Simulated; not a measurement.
# PdPt (R-3m): notebook

One crystal, PdPt, is run at these levels: PBE, LDA, PBEsol; tasks: band structure.

Everything below comes from runs of the program. Logs are shortened: lines on timing, memory, paths and dates and some standing lists are left out, and cuts for length are marked.

### Step 1. The structure

It takes space group R-3m (No. 166, trigonal). The conventional cell has a = 2.767 Å, b = 2.767 Å, c = 13.681 Å, α = 90.00°, β = 90.00°, γ = 120.00°. Pt (site symmetry -3m) is surrounded by 6 Pt at 2.77 Å and 6 Pd at 2.78 Å. Pd (site symmetry -3m) is surrounded by 6 Pd at 2.77 Å and 6 Pt at 2.78 Å.

The cell comes from a database or a generator and needn't be the stable form of this composition.

### Step 2. Band structure, PBE

Contents of input.yaml:

```yaml
crystal:
  lattice:
    - [1.3834012978, 0.7987071117, 4.5603668681]
    - [-1.3834012978, 0.7987071117, 4.5603668681]
    - [0.0, -1.5974142234, 4.5603668681]
  atoms:
    - { symbol: Pt, position: [0.5, 0.5, 0.5] }
    - { symbol: Pd, position: [0.0, 0.0, 0.0] }
kpoints:
  mp_grid: { grid: [11, 11, 11] }
  band_path:
    path:
      - [0.0, 0.0, 0.0]
      - [0.5, 0.0, 0.0]
      - [0.5, 0.1871162414, -0.1871162414]
    npoints: 8
scf:
  occupations: { method: fermi_dirac, width: 0.05 }
hamiltonian:
  xc: pbe
  pseudopotentials: { kind: all_electron, lapw: { basis_error: 0.001 } }
output:
  forces: true
  stress: true
  eigenvalues: true
```

Potentials or basis: all-electron LAPW, scalar-relativistic.

Launch:

```sh
$ dft run input.yaml --threads 1 --pin off --max-ram 3072MiB --backend cpu --events-out ev --progress --plain --runs-dir out
```

What it wrote:

```text
Warning: RAYON_NUM_THREADS=1 ignored (pool sized by the plan → 1); use --threads N
LAPW: plane waves up to 8.445 Å⁻¹, error target 1.0e-3 eV per atom; small_component_spin mean_spin; Pd in spheres of 1.383 Å, 28 of its electrons in bands, Dirac shells []; Pt in spheres of 1.383 Å, 42 of its electrons in bands, Dirac shells [] (how accurate: hamiltonian.pseudopotentials.lapw.basis_error, Limitations)
Engine: dft, x86_64-unknown-linux-gnu
Pseudopotentials: kind: all_electron
Pseudopotential: Pt, LAPW, valence charge 42, lapw/all_electron/scalar/gaussian/Pt, Koelling and Harmon's equation, gaussian nucleus
Pseudopotential: Pd, LAPW, valence charge 28, lapw/all_electron/scalar/gaussian/Pd, Koelling and Harmon's equation, gaussian nucleus
Functional definition: PBE
  parameter kappa = 0.804
  parameter beta = 0.06672455060314922
  exchange = pbe_x(kappa = kappa, mu = beta*pi^2/3)
  correlation = pbe_c(beta = beta)
Crystal: 2 atoms, lattice volume = 30.233 Å³
Basis set: ecut = 271.7242117294385 eV, 325 PW (Γ), FFT grids on a1−a3, a2−a3, a3, exchange–correlation at level 2
Bands: 42, of which v1, the nominal top of the filled ones, is band 35 counted from 1 (34 counted from 0)
Symmetry: 12 space group operations
Space group: R-3m (ITA 166), of the structure as read, at distance tolerance 3.1e-5 Å
k-points: 146 of 1331
Non-local potential: Pt, projectors of the file, none
Non-local potential: Pd, projectors of the file, none
Initial density: superposition of atomic densities (chi_scale 0.1, normalization cell, long waves kept (reshape's long-wave potential 0.00 eV rms))
Initial wavefunctions: plane waves of lowest kinetic energy (no species holds an atomic orbital)
Functional: x = pbe(κ = 0.804, μ = 0.2195149727645171), c = pbe(β = 0.06672455060314922)
iter 1 solved again at ethr=9.08e-3 eV; its pass at ethr=1.00e-1 eV (dr2=6.35e0 eV) is discarded
SCF iter   1: F=—  HF=-638266.393710 eV  |F-HF|=—  |Δ(HF+E_count)|=         —  Δρ=8.57e-2  dr2=6.35e0  ethr=9.08e-3  ⟨swp⟩=2.0  Hψ=37057  notcnv=0
preconditioner: auto → LDOS  [metal: Δε(μ)=0.002 eV  Ē_g=12.704 eV  σ=0.050 eV  W_gap=0.01  n_scr=16 (ndim 8)  ℏωp=30.2 eV  f_vac=0.011  D(μ)=3.27/eV (n_scr^D=36)  β→1.0]
iter 2 solved again at ethr=3.66e-4 eV; its pass at ethr=9.08e-3 eV (dr2=2.56e-1 eV) is discarded
SCF iter   2: F=—  HF=-638265.732477 eV  |F-HF|=—  |Δ(HF+E_count)|=   6.61e-1  Δρ=2.56e-2  dr2=2.56e-1  ethr=3.66e-4  ⟨swp⟩=2.0  Hψ=30858  notcnv=0
preconditioner: auto → Kerker (q_TF=auto, 3.138 Å⁻¹)  [metal: Δε(μ)=0.003 eV  Ē_g=13.565 eV  σ=0.050 eV  W_gap=0.02  n_scr=16 (ndim 8)  ℏωp=30.2 eV  f_vac=0.004  D(μ)=4.64/eV (n_scr^D=66)  β→0.5]
SCF iter   3: F=—  HF=-638264.434118 eV  |F-HF|=—  |Δ(HF+E_count)|=    1.30e0  Δρ=3.10e-2  dr2=8.63e-1  ethr=3.66e-4  ⟨swp⟩=3.0  Hψ=18333  notcnv=0
SCF iter   4: F=—  HF=-638264.110112 eV  |F-HF|=—  |Δ(HF+E_count)|=   3.24e-1  Δρ=1.87e-2  dr2=2.81e-1  ethr=3.66e-4  ⟨swp⟩=2.3  Hψ=17478  notcnv=0
SCF iter   5: F=—  HF=-638264.080099 eV  |F-HF|=—  |Δ(HF+E_count)|=         —  Δρ=7.27e-3  dr2=4.26e-2  ethr=3.66e-4  ⟨swp⟩=2.0  Hψ=16676  notcnv=0
the basis was enlarged: its passes take 329.8 KiB over the memory plan, 1 of 1 planned eigensolver slots
SCF iter   6: F=—  HF=-638264.079213 eV  |F-HF|=—  |Δ(HF+E_count)|=   8.86e-4  Δρ=3.65e-3  dr2=1.29e-2  ethr=6.08e-5  ⟨swp⟩=2.0  Hψ=18050  notcnv=0
SCF iter   7: F=—  HF=-638264.078139 eV  |F-HF|=—  |Δ(HF+E_count)|=   1.07e-3  Δρ=1.15e-3  dr2=7.84e-4  ethr=1.84e-5  ⟨swp⟩=2.0  Hψ=17991  notcnv=0
SCF iter   8: F=—  HF=-638264.078120 eV  |F-HF|=—  |Δ(HF+E_count)|=   1.99e-5  Δρ=5.02e-4  dr2=2.12e-4  ethr=1.12e-6  ⟨swp⟩=2.0  Hψ=17963  notcnv=0
SCF iter   9: F=—  HF=-638264.078105 eV  |F-HF|=—  |Δ(HF+E_count)|=   1.41e-5  Δρ=1.52e-4  dr2=9.35e-6  ethr=3.03e-7  ⟨swp⟩=2.0  Hψ=17963  notcnv=0
SCF iter  10: F=—  HF=-638264.078106 eV  |F-HF|=—  |Δ(HF+E_count)|=   4.53e-7  Δρ=6.73e-5  dr2=1.16e-6  ethr=1.34e-8  ⟨swp⟩=2.0  Hψ=17963  notcnv=0
SCF iter  11: F=—  HF=-638264.078106 eV  |F-HF|=—  |Δ(HF+E_count)|=   3.49e-9  Δρ=3.04e-5  dr2=6.53e-7  ethr=1.66e-9  ⟨swp⟩=2.0  Hψ=17965  notcnv=0
SCF iter  12: F=-638264.078106 eV  HF=-638264.078106 eV  |F-HF|=7.80e-9  |Δ(HF+E_count)|=   7.56e-8  Δρ=1.26e-5  dr2=5.04e-8  ethr=9.32e-10  ⟨swp⟩=2.0  Hψ=17963  notcnv=0
SCF 1 converged in 12 iterations: F = -638264.078106 eV  dr2 = 5.04e-8
NSCF: frozen V_eff on 17 k-points
SCF converged after 12 iterations
Free energy (F): -638264.078106 eV
Harris-Foulkes:  -638264.078106 eV  (|F-HF|=7.80e-9)
Internal energy: -638264.042317 eV  (E = F + TS)
E sigma→0 (E₀):  -638264.060211 eV
Entropy (-TS):   -0.035789 eV (-17.895 meV/atom)
Fermi energy:    24.741927 eV
--- Per-component energies (eV) ---
  E_band       = -6517.540919
  E_kinetic    = 712187.228050
  E_xc         = -13616.739498
  E_electrostatic = -1336834.530869  (all electrons and nuclei)
  E_smearing   = -0.035789  (= −TS)
  E_closure    = 0.000000  (closes the sum)
  E_atoms      = -638254.179915  (free atoms, spherical and without spin; not in F)
  Σ components = -638264.078106   (vs F -638264.078106, Δ=0.00e0)
  Basis errors (estimates in eV, not in F): energy 2.1e-4 per atom: plane waves 1.5e-4 (1.1e-4 summed), levels above the bands 3.0e-134, relativity 7.2e-8, radial functions 5.9e-5, core shells 1.1e-7; eigenvalues (radial functions only) 5.1e-6; not estimated: angular momenta, meshes, grids; target (lapw.basis_error) 1.0e-3; muffin-tin radii Pd 1.383 Å, Pt 1.383 Å
--- Forces (eV/Å), atoms counted from 1 ---
  atom   1  Pt    -0.00000000     0.00000000     0.00000000
  atom   2  Pd     0.00000000     0.00000000    -0.00000000
  max |Σ_I F_I| component: 2.43e-30 eV/Å
--- Stress (GPa, compression-positive) ---
        4.810340       0.000000      -0.000000
        0.000000       4.810340      -0.000000
       -0.000000      -0.000000       3.222894
  P = ⅓ Tr σ = 4.2812 GPa (42.812 kbar)
--- Band table (eV; the first three rows and the last of 146) ---
  k-point 0: bands = ["-299.6412", "-299.6397", "-299.6397", "-299.6100", "-299.6100", "-278.3690", "-278.3690", "-278.3497", "-278.3178", "-278.3178", "-73.5567", "-59.4195", "-42.1176", "-42.1072", "-42.0693", "-42.0693", "-42.0688", "-42.0566", "-42.0566", "-27.7325", "-27.6125", "-27.6125", "-25.1903", "-24.9641", "-24.9641", "15.9140", "18.7467", "21.2753", "21.2753", "21.5287", "21.7777", "21.7777", "23.3848", "23.3848", "24.7657", "24.7657", "25.0006", "31.2198", "39.8366", "40.8151", "44.7349", "44.7349"]
  k-point 1: bands = ["-299.6412", "-299.6397", "-299.6397", "-299.6100", "-299.6100", "-278.3690", "-278.3690", "-278.3497", "-278.3178", "-278.3178", "-73.5548", "-59.4169", "-42.1175", "-42.1074", "-42.0694", "-42.0693", "-42.0688", "-42.0567", "-42.0566", "-27.7276", "-27.6422", "-27.6198", "-25.1887", "-24.9880", "-24.9699", "16.2152", "18.9648", "21.1085", "21.4694", "21.5807", "21.6839", "21.9052", "23.2394", "23.3936", "23.4191", "24.6785", "26.6080", "31.2447", "40.2370", "41.1198", "43.5769", "44.2512"]
  k-point 2: bands = ["-299.6412", "-299.6397", "-299.6397", "-299.6100", "-299.6100", "-278.3690", "-278.3690", "-278.3497", "-278.3178", "-278.3178", "-73.5500", "-59.4097", "-42.1171", "-42.1081", "-42.0696", "-42.0693", "-42.0685", "-42.0567", "-42.0565", "-27.7213", "-27.7145", "-27.6393", "-25.1843", "-25.0519", "-24.9857", "17.0506", "19.5191", "20.7476", "21.1948", "21.9439", "21.9576", "22.2735", "22.2776", "22.9408", "23.5710", "24.4518", "28.2805", "31.5506", "39.6945", "41.7685", "42.3408", "42.6023"]
  k-point 145: bands = ["-299.6412", "-299.6397", "-299.6397", "-299.6100", "-299.6100", "-278.3690", "-278.3690", "-278.3497", "-278.3178", "-278.3178", "-73.5548", "-59.4169", "-42.1175", "-42.1074", "-42.0694", "-42.0693", "-42.0688", "-42.0567", "-42.0566", "-27.7143", "-27.6424", "-27.6196", "-25.2057", "-24.9879", "-24.9703", "17.2454", "19.3243", "20.8951", "21.0867", "21.6376", "21.7671", "22.1179", "22.3181", "23.1798", "23.3615", "23.9150", "24.2363", "38.1651", "39.0653", "41.3229", "42.7423", "45.3449"]
```

bands.tsv:

```text
[... 25 lines left out ...]
2.180925	-324.383083	-324.381580	-324.381580	-324.351922	-324.351922	-303.110915	-303.110915	-303.091599	-303.059709	-303.059709	-98.273005	-84.123643	-66.857475	-66.852762	-66.812012	-66.811831	-66.809666	-66.798513	-66.798361	-52.636097	-52.589915	-52.409468	-49.927761	-49.903893	-49.895541	-5.036678	-4.895181	-4.384061	-4.127441	-3.325885	-2.749974	-1.698166	-1.683552	-0.275546	-0.115719	5.345299	6.081394	6.473350	7.556510	11.816591	12.514873	15.660999
```

It took 1.9 min on 1 thread of Intel Xeon at 2.70GHz, shared host; peak memory 0.73 GiB.

Results:

```
Free energy             : -638264.0781 eV
Pressure                : 4.3 GPa
Band gap along the path : none (metal or under the smearing width)
```

Levels at the corners of the path, in eV from the Fermi level:
```tsv
point	band 33	band 34	band 35	band 36	band 37	band 38
Γ	-1.36	-1.36	0.02	0.02	0.26	6.48
L	-1.76	-0.02	0.41	3.00	3.68	8.24
B1	-1.68	-0.28	-0.12	5.35	6.08	6.47
```

Caveat: spin-orbit coupling is left out, which moves the levels of the heavy elements.

### Step 3. Band structure, LDA

input.yaml, as its differences from that of step 2:

```diff
@@ -19,3 +19,3 @@
 hamiltonian:
-  xc: pbe
+  xc: lda
   pseudopotentials: { kind: all_electron, lapw: { basis_error: 0.001 } }
```

Potentials or basis: all-electron LAPW, scalar-relativistic.

Launch:

```sh
$ dft run input.yaml --threads 1 --pin off --max-ram 3072MiB --backend cpu --events-out ev --progress --plain --runs-dir out
```

What it wrote:

```text
Warning: RAYON_NUM_THREADS=1 ignored (pool sized by the plan → 1); use --threads N
LAPW: plane waves up to 8.443 Å⁻¹, error target 1.0e-3 eV per atom; small_component_spin mean_spin; Pd in spheres of 1.383 Å, 28 of its electrons in bands, Dirac shells []; Pt in spheres of 1.383 Å, 42 of its electrons in bands, Dirac shells [] (how accurate: hamiltonian.pseudopotentials.lapw.basis_error, Limitations)
[... 4 set-up lines as earlier in the session ...]
Functional definition: SPW92
  exchange = slater_x
  correlation = pw_c
Crystal: 2 atoms, lattice volume = 30.233 Å³
[... 47 lines left out ...]
--- Forces (eV/Å), atoms counted from 1 ---
  atom   1  Pt    -0.00000000     0.00000000    -0.00000000
  atom   2  Pd     0.00000000    -0.00000000     0.00000000
  max |Σ_I F_I| component: 2.48e-30 eV/Å
--- Stress (GPa, compression-positive) ---
      -10.749074      -0.000000      -0.000000
       -0.000000     -10.749074      -0.000000
       -0.000000      -0.000000     -12.294033
  P = ⅓ Tr σ = -11.2641 GPa (-112.641 kbar)
--- Band table (eV; the first three rows and the last of 146) ---
  k-point 0: bands = ["-300.2215", "-300.2208", "-300.2208", "-300.1869", "-300.1869", "-278.4146", "-278.4146", "-278.3954", "-278.3641", "-278.3641", "-74.0215", "-59.6020", "-42.6404", "-42.6296", "-42.5927", "-42.5927", "-42.5920", "-42.5798", "-42.5798", "-28.0939", "-27.9737", "-27.9737", "-25.4410", "-25.2108", "-25.2108", "15.4783", "18.3318", "20.9041", "20.9041", "21.1457", "21.4005", "21.4005", "23.0366", "23.0366", "24.4200", "24.4200", "24.5959", "30.7715", "39.4923", "40.4453", "44.2443", "44.2443"]
  k-point 1: bands = ["-300.2215", "-300.2208", "-300.2208", "-300.1869", "-300.1869", "-278.4146", "-278.4146", "-278.3954", "-278.3641", "-278.3641", "-74.0197", "-59.5993", "-42.6403", "-42.6299", "-42.5928", "-42.5927", "-42.5920", "-42.5798", "-42.5797", "-28.0890", "-28.0034", "-27.9810", "-25.4393", "-25.2350", "-25.2168", "15.7796", "18.5521", "20.7376", "21.0981", "21.2014", "21.3038", "21.5301", "22.8890", "23.0195", "23.0713", "24.3314", "26.2299", "30.7945", "39.8946", "40.7547", "43.1028", "43.8529"]
  k-point 2: bands = ["-300.2215", "-300.2208", "-300.2208", "-300.1869", "-300.1869", "-278.4146", "-278.4146", "-278.3954", "-278.3641", "-278.3641", "-74.0149", "-59.5920", "-42.6399", "-42.6305", "-42.5931", "-42.5927", "-42.5917", "-42.5799", "-42.5796", "-28.0827", "-28.0760", "-28.0005", "-25.4347", "-25.2998", "-25.2327", "16.6162", "19.1129", "20.3764", "20.8191", "21.5662", "21.5835", "21.8967", "21.9079", "22.5862", "23.2239", "24.1007", "27.8922", "31.1031", "39.2997", "41.4077", "41.9588", "42.2047"]
  k-point 145: bands = ["-300.2215", "-300.2208", "-300.2208", "-300.1869", "-300.1869", "-278.4146", "-278.4146", "-278.3954", "-278.3641", "-278.3641", "-74.0197", "-59.5993", "-42.6403", "-42.6299", "-42.5928", "-42.5927", "-42.5920", "-42.5798", "-42.5797", "-28.0762", "-28.0036", "-27.9808", "-25.4560", "-25.2349", "-25.2171", "16.8269", "18.8707", "20.5108", "20.7027", "21.2672", "21.3987", "21.7447", "21.9442", "22.8223", "22.9976", "23.5681", "23.8830", "37.7637", "38.6450", "40.9913", "42.3693", "44.9003"]
```

bands.tsv:

```text
[... 25 lines left out ...]
2.180925	-324.610645	-324.609894	-324.609894	-324.576053	-324.576053	-302.803760	-302.803760	-302.784545	-302.753202	-302.753202	-98.385176	-83.952800	-67.027469	-67.022368	-66.982672	-66.982491	-66.980064	-66.968851	-66.968700	-52.644963	-52.598766	-52.418379	-49.824749	-49.800789	-49.792002	-5.064851	-4.929157	-4.398495	-4.149085	-3.346289	-2.786118	-1.702390	-1.684291	-0.274751	-0.121287	5.248300	6.030810	6.442787	7.448399	11.748515	12.451805	15.587228
```

Wall time 1.7 min (1 thread of Intel Xeon at 2.70GHz, shared host); peak memory 0.72 GiB.

What came out:

```
Free energy             : -637858.0824 eV
Pressure                : -11.3 GPa
Band gap along the path : none (metal or under the smearing width)
```

Levels at the corners of the path, in eV from the Fermi level:
```tsv
point	band 33	band 34	band 35	band 36	band 37	band 38
Γ	-1.35	-1.35	0.03	0.03	0.21	6.38
L	-1.77	-0.01	0.41	2.98	3.62	8.12
B1	-1.68	-0.27	-0.12	5.25	6.03	6.44
```

Caveat: spin-orbit coupling is left out, which moves the levels of the heavy elements.

### Step 4. Band structure, PBEsol

input.yaml, as its differences from that of step 3:

```diff
@@ -19,3 +19,3 @@
 hamiltonian:
-  xc: lda
+  xc: pbesol
   pseudopotentials: { kind: all_electron, lapw: { basis_error: 0.001 } }
```

Launch:

```sh
$ dft run input.yaml --threads 1 --pin off --max-ram 3072MiB --backend cpu --events-out ev --progress --plain --runs-dir out
```

Run time: 1.7 min. Hardware: 1 thread of Intel Xeon at 2.70GHz, shared host; peak memory 0.73 GiB.

It converged, with:

- Free energy: -638058.7193 eV
- Pressure: -5.8 GPa
- Band gap along the path: none (metal or under the smearing width)

Stress tensor (GPa, compression positive):
```
-5.29  0.00  0.00
 0.00 -5.29  0.00
 0.00  0.00 -6.87
```

Levels at the corners of the path, in eV from the Fermi level:
```tsv
point	band 33	band 34	band 35	band 36	band 37	band 38
Γ	-1.35	-1.35	0.03	0.03	0.18	6.43
L	-1.77	-0.02	0.41	2.97	3.63	8.16
B1	-1.69	-0.27	-0.12	5.29	6.02	6.43
```

Caveat: spin-orbit coupling is left out, which moves the levels of the heavy elements.

### Step 5. The runs side by side

| level | pressure (GPa) |
| --- | --- |
| PBE | 4.3 |
| LDA | -11.3 |
| PBEsol | -5.8 |

Alike in all rows: task band structure; potentials or basis all-electron LAPW, scalar-relativistic; no spin polarisation; cell as given; k mesh 11 × 11 × 11; cutoff (eV) 272; smearing fermi-dirac 0.05 eV; basis error allowed 0.001 eV/atom.

The pressure there spans -11.3 GPa (LDA) to 4.3 GPa (PBE); a positive pressure means that this level wants a larger cell, a negative one a smaller.

Caveats: spin-orbit coupling is left out, which moves the levels of the heavy elements.

Compare energies only between runs with the same functional and basis.
